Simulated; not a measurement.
# K2Sn2O3: ¹¹⁹Sn Mössbauer parameters

Cell: a Materials Project structure (computed, not necessarily an observed phase).

Space group I2_13 (No. 199); a = 8.3569 Å.

```csv
site,Wyckoff,site symmetry,x,y,z
K,8a,.3.,0.2403,0.7597,0.2597
Sn,8a,.3.,0.0043,0.0043,0.0043
O,12b,2..,0.7500,0.4820,0.5000
```

One atom of each set is listed; the run and its k-mesh use a cell of 14 atoms with edges of 7.24, 7.24, 7.24 Å.

Level of theory: DFT, r2SCAN, plane waves and PAW, scalar-relativistic, 500 eV cutoff, Γ-centred 4×4×4 k-points, Fermi–Dirac smearing 0.02 eV.

Isomer shifts (against SnO₂) follow from the electron density at the nucleus, δ = α(ρ − ρ₀), with α = 0.093 mm s⁻¹ a₀³ and ρ₀ = 183072.84 a₀⁻³ from a line fitted to 8 measured compounds at this level of theory (rms miss 0.14 mm/s). ΔE_Q = ½eQV_zz(1 + η²/3)^½ with Q = -0.132 b for the 23.9 keV state.

(1) Give the isomer shift and quadrupole splitting of each Sn site.

## Answers

(1) 

```
site  atoms    first shell  ρ − ρ₀ (a₀⁻³)  δ (mm/s)  ΔE_Q (mm/s)     η
  Sn      4  3 O at 2.06 Å           24.1      2.24         1.80  0.00
```

The shift of Sn is in the range of covalently or intermetallically bonded tin.

Without spin–orbit coupling (the program notes it for Sn) the gradients can shift by some per cent, and by up to a factor of two, as the program warns. With these PAW files V_zz is typically within 2 to 3 % of all-electron values, but misses above 10 % occur on Sn.

Timing: the run behind this (14 atoms in its input) took 54 s of wall time on one thread of Arm Neoverse V2. The command was `dft run input.yaml --threads 1 --pin off --max-ram 2560MiB --backend cpu --events-out ev --progress --plain --runs-dir out`. The host was shared, and the program was a development build.
